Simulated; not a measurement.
Input for the program (plane-wave DFT, PAW):

```yaml
crystal:
  lattice:
    - [-3.32544429, 3.32544429, 1.92238566]
    - [3.32544429, -3.32544429, 1.92238566]
    - [3.32544429, 3.32544429, -1.92238566]
  atoms:
    - { symbol: Si, position: [0.17880106, 0.17880106, 0.35760212] }
    - { symbol: Si, position: [0.82119894, 0.82119894, 0.64239788] }
    - { symbol: Si, position: [0.17880106, 0.82119894, 0.0] }
    - { symbol: Si, position: [0.82119894, 0.17880106, 0.0] }
basis:
  ecutwfc: 420
kpoints:
  mp_grid: { grid: [10, 10, 10] }
hamiltonian:
  xc: pbe
scf:
  occupations: { method: gaussian, width: 0.01 }
output:
  forces: true
  stress: true
  eigenvalues: true
relax:
  adjacent_minimum: "off"
  f_tol: 0.005
  max_steps: 80
  cell: { stress_tol: 0.05 }
```

Launched with
```bash
dft run input.yaml --threads 1 --pin off --max-ram 2560MiB --backend cpu --events-out ev --progress --plain --runs-dir out
```

The calculation used DFT PBE, scalar-relativistic, plane waves, PAW.

From the run's log, abridged (final results; tables in files aren't shown):

```
SCF 5 converged in 4 iterations: F = -2542.837421 eV  dr2 = 4.44e-12
SCF converged after 4 iterations
Free energy (F): -2542.837421 eV
Harris-Foulkes:  -2542.837421 eV  (|F-HF|=5.46e-12)
Internal energy: -2542.837421 eV  (E = F + TS)
E sigma→0 (E₀):  -2542.837421 eV
Fermi energy:    5.851364 eV
--- Per-component energies (eV) ---
  E_band       = 8.026656
  E_kinetic    = 159.926558
  E_local      = -140.805209  (includes V_loc(G=0)·N_el)
  E_nonlocal   = 103.510983
  E_hartree    = 40.519978
  E_xc         = -219.978194
  E_vxc        = -185.906475  (∫ρ·V_xc dr)
  E_paw        = -2050.945646  (= ΣΔE_a)
  E_vpaw       = -9.739182  (= ΣTr[D̂ρ^β])
  E_aug_tail   = 0.000025  (compensation charges beyond the density's cutoff)
  E_ewald      = -435.065918
  E_smearing   =  0.000000  (= −TS)
--- Forces (eV/Å), atoms counted from 1 ---
  atom   1  Si     0.00007653     0.00007653     0.00000000
  atom   2  Si    -0.00007653    -0.00007653     0.00000000
  atom   3  Si    -0.00007653     0.00007653     0.00000000
  atom   4  Si     0.00007653    -0.00007653     0.00000000
--- Stress (GPa, compression-positive) ---
       -0.002248       0.000000       0.000000
        0.000000      -0.002248       0.000000
        0.000000       0.000000       0.006612
  P = ⅓ Tr σ = 0.0007 GPa (0.007 kbar)
--- Band table (eV; the first three rows and the last of 102) ---
  k-point 0: bands = ["-6.2751", "-2.1274", "0.1255", "0.1255", "1.9593", "4.2071", "4.2071", "5.1077", "7.1040", "7.2177", "7.2177", "7.9839"]
  k-point 1: bands = ["-6.2209", "-2.3541", "0.1411", "0.1676", "2.2377", "4.1441", "4.1946", "4.7666", "6.9483", "7.2765", "7.6070", "7.9128"]
  k-point 2: bands = ["-6.0606", "-2.8876", "0.1940", "0.2879", "2.8683", "3.9992", "4.1264", "4.1623", "6.5696", "7.7480", "7.7558", "7.7992"]
  k-point 101: bands = ["-4.1134", "-4.1134", "-3.4113", "0.7601", "2.7858", "5.4504", "5.6482", "5.6482", "6.0887", "8.6787", "9.1054", "9.6655"]
--- Relaxed structure (4 steps of the walk, 4 accepted, 1 SCFs on fresh bases) ---
  F+E_penalty+E_count = -2542.83742096 eV   max|allowed force component| = 7.653e-5 eV/Å   (the final SCF, on the basis selected at the relaxed cell)
  cell:  # Å, volume = 86.4417 Å³
    - [-3.34576416, 3.34576416, 1.93051299]
    - [3.34576416, -3.34576416, 1.93051299]
    - [3.34576416, 3.34576416, -1.93051299]
  atoms:
    - { symbol: Si, position: [0.17860988, 0.17860988, 0.35721976] }
    - { symbol: Si, position: [0.82139011, 0.82139011, 0.64278023] }
    - { symbol: Si, position: [0.17860988, 0.82139011, 0.0] }
    - { symbol: Si, position: [0.82139011, 0.17860988, 0.0] }
```

The relaxation met its thresholds.

The run took 62 s on 1 thread of Intel(R) Xeon(R) Processor @ 2.50GHz (Skylake/Cascade Lake), with other jobs on the host, peak memory 0.44 GiB.